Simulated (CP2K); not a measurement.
The system is GaAs.

```
CELL_PARAMETERS angstrom
3.99777 0.00000 0.00000
1.99888 3.46217 0.00000
1.99888 1.15406 3.26417
ATOMIC_POSITIONS crystal
As 0.75000 0.75000 0.75000
Ga 0.00000 0.00000 0.00000
```

Program: CP2K 2026.2. Alike in all runs: level PBE; no spin polarisation; cell as given; k mesh 8 × 8 × 8; smearing fermi-dirac 0.05 eV. Hardware: 1 thread of Arm Neoverse V1 (shared host).

Problem. Order these runs on this cell by their wall time, lowest first.
A. task atomic charges; potentials or basis POTENTIAL_UZH As GTH-PBE-q5, Ga GTH-PBE-q13; TZV2P-MOLOPT-PBE-GTH basis; ADDED_MOS [10]; hirshfeld SHAPE_FUNCTION GAUSSIAN; VORONOI_RADII COVALENT
B. task band structure; potentials or basis GTH_POTENTIALS As GTH-PBE-q5, Ga GTH-PBE-q13; DZVP-MOLOPT-SR-GTH basis; ADDED_MOS [10]; points a segment of the path (NPOINTS) 10; bands added on the path 4
C. task atomic charges; potentials or basis GTH_POTENTIALS As GTH-PBE-q5, Ga GTH-PBE-q13; SZV-MOLOPT-SR-GTH basis; ADDED_MOS [4]; hirshfeld SHAPE_FUNCTION GAUSSIAN; VORONOI_RADII COVALENT

Solution. C (7.6 s), B (26 s), A (74 s).

Caveats: the run breaks the cell's symmetry a little.
